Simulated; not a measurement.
**Structures of LiAl₃: which is lowest?**

Plane-wave DFT with scalar-relativistic PAW potentials, cutoff 420 eV, Γ-centred meshes chosen by cell and gap, Gaussian smearing with energies taken to zero width. Every cell was relaxed (cell and atoms) in a run of its own, within the symmetry of its start. Functional: PBEsol.

Relaxed structures (starts from databases or built by putting these elements on another compound's sites):
A. Pm-3m, 4 atoms in the computed cell, a = 4.001 Å; sites (symmetry × multiplicity) Li m-3m × 1, Al 4/mm.m × 3; start: database
B. P4/mmm, 4 atoms in the computed cell, a = 2.801 Å, c = 8.294 Å; sites (symmetry × multiplicity) Al 4/mmm × 1 + 4mm × 2, Li 4/mmm × 1; start: built
C. I4/mmm, 4 atoms in the computed cell, a = 4.009 Å, c = 8.007 Å; sites (symmetry × multiplicity) Li 4/mmm × 2, Al -4m2 × 4 + 4/mmm × 2; start: database

Problem. Rank them by energy. Could pressure change the order?

Solution.
| structure | group | E − E(lowest) (meV/atom) | V (Å³/atom) | gap on mesh (eV) |
| --- | --- | --- | --- | --- |
| A | Pm-3m | 0.0 | 16.01 | 0.00 |
| C | I4/mmm | 11.9 | 16.08 | 0.00 |
| B | P4/mmm | 25.6 | 16.26 | 0.00 |

A is lowest, 12 meV/atom under C. The lowest is also the densest of these, so pressure wouldn't bring one of the others in at first order. Other structures may lie lower than all of these, and vibrations aren't counted.

Timing: 3 timed runs behind this (PBEsol cell relaxation; inputs of 4 atoms) took 7 to 64 s of wall time each, on one thread of Arm Neoverse N1 or Intel Xeon Platinum 8488C (Sapphire Rapids), where recorded. Launch command of the longest: `dft run input.yaml --threads 1 --pin off --max-ram 3072MiB --backend cpu --events-out ev --progress --plain --runs-dir out`. Some hosts were shared with other jobs. The program was a development build.
